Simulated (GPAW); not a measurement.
TaRu:

```
CELL_PARAMETERS angstrom
3.18700 0.00000 0.00000
0.00000 3.18700 0.00000
0.00000 0.00000 3.18700
ATOMIC_POSITIONS crystal
Ta 0.50000 0.50000 0.50000
Ru 0.00000 0.00000 0.00000
```

```yaml
Program: GPAW 26.7.0
Task: relaxation of cell and atoms
Functional: TPSS
Potentials_or_basis: GPAW PAW data sets (gpaw-data 1.2.1)
Cutoff: 600 eV
Basis: pw
k_mesh: 7 × 7 × 7
Occupations: fermi-dirac, width 0.05 eV
Spin: no spin polarisation
```

At the start: pressure -8.1 GPa; volume 16.19 Å³/atom.

How do energy, volume and symmetry change on relaxing?

Over 3 steps the energy falls by 13.2 meV/atom and the volume is 15.66 Å³/atom (-3.2 %); space group Pm-3m (No. 221, to 0.05 Å).

Step by step:
| step | energy change (eV) | largest force (eV/Å) | pressure (GPa) | volume (Å³) |
| --- | --- | --- | --- | --- |
| 1 | 0.0000 | 0.0000 | -8.08 | 32.37 |
| 2 | -0.0209 | 0.0000 | -3.86 | 31.81 |
| 3 | -0.0264 | 0.0000 | 0.15 | 31.32 |

Final structure:
```cif
data_structure
_symmetry_space_group_name_H-M 'P 1'
_symmetry_Int_Tables_number 1
_cell_length_a 3.1522
_cell_length_b 3.1522
_cell_length_c 3.1522
_cell_angle_alpha 90.000
_cell_angle_beta 90.000
_cell_angle_gamma 90.000
_cell_volume 31.32
loop_
_atom_site_label
_atom_site_type_symbol
_atom_site_fract_x
_atom_site_fract_y
_atom_site_fract_z
_atom_site_occupancy
Ta1 Ta 0.50000 0.50000 0.50000 1
Ru1 Ru 0.00000 0.00000 0.00000 1
```

Caveat: the real-space grid changes only in steps as the cell moves; the PAW data sets were made with another functional, which shifts forces and pressure a little.

Timing: the TPSS cell relaxation behind this (2 atoms in its input) needed 2.2 min of wall time on one thread of Arm Neoverse V1. The host was shared, so the time is rough.
